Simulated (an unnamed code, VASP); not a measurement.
## CdTe: VASP beside the unnamed code

INCAR

```
ALGO = Normal ; EDIFF = 1E-6
ENCUT = 520 ; GGA = PE
ISIF = 2 ; ISMEAR = 0
LASPH = True ; LCHARG = False
LREAL = False ; LWAVE = False
NBANDS = 16 ; NELM = 100
PREC = Accurate ; SIGMA = 0.05
```

File KPOINTS:

```
k-points
0
Gamma
  8 8 8
```

POSCAR

```
CdTe
1.0
    0.7812336247      3.6394054226      3.6394054226
    3.6394054226      0.7812336247      3.6394054226
    3.6394054226      3.6394054226      0.7812336247
Cd Te
1 1
Direct
    0.0000000000      0.0000000000      0.0000000000
    0.7500000000      0.7500000000      0.7500000000
```

Input for the unnamed code:

```yaml
crystal:
  lattice:
    - [0.7812336247, 3.6394054226, 3.6394054226]
    - [3.6394054226, 0.7812336247, 3.6394054226]
    - [3.6394054226, 3.6394054226, 0.7812336247]
  atoms:
    - { symbol: Cd, position: [0.0, 0.0, 0.0] }
    - { symbol: Te, position: [0.75, 0.75, 0.75] }
basis:
  ecutwfc: 420
kpoints:
  mp_grid: { grid: [8, 8, 8] }
hamiltonian:
  xc: pbe
scf:
  occupations: { method: gaussian, width: 0.05 }
output:
  forces: true
  stress: true
  eigenvalues: true
```

Alike in both runs: task single point; functional PBE; k mesh 8 × 8 × 8; occupations gaussian, width 0.05 eV; no spin polarisation.

```csv
,VASP,unnamed code
version,VASP 6.6.1,unnamed code
potentials or method,"VASP PAW PBE potentials, release 64 (Cd, Te)","scalar-relativistic, plane waves, PAW"
plane-wave cutoff (eV),520,420
valence electrons in the cell,18,36
```

The unnamed code gave:

* gap on the k mesh at the Fermi level (eV): none
* pressure (GPa): 11.4
* largest component of the traceless stress (GPa): 6.13
* rms of the force components (eV/Å): 0.853

Task: Estimate VASP's values.

Result: gap on the k mesh at the Fermi level (eV): none; pressure (GPa): 11.7; largest component of the traceless stress (GPa): 6.20; rms of the force components (eV/Å): 0.876.

Atom by atom the forces differ by 0.022 eV/Å (rms over components). A gap of «none» marks a metal or a gap that the smearing closes. The two sets of potentials don't hold the same shells in valence.

Caveats: forces of over 1 eV/Å show positions far from the minimum, so gaps and moduli don't describe the material at rest. The runs have no spin-orbit coupling, so splittings on Te are missing.

Run times:

|  | VASP | unnamed code |
| --- | --- | --- |
| wall time | not given | 3.5 s |
| run on | 1 core | 1 thread |
| processor | Intel Xeon Platinum 8488C (Sapphire Rapids) | Intel Xeon 6975P-C (Granite Rapids) |
| launch command | `mpirun -np 1 vasp_std > vasp.out` | `dft run input.yaml --threads 1 --pin off --max-ram 2560MiB --backend cpu --events-out ev --progress --plain --runs-dir out` |

Each run was timed once on a shared host, so it is rough. A run may also have computed things that aren't shown. The unnamed code was a development build.
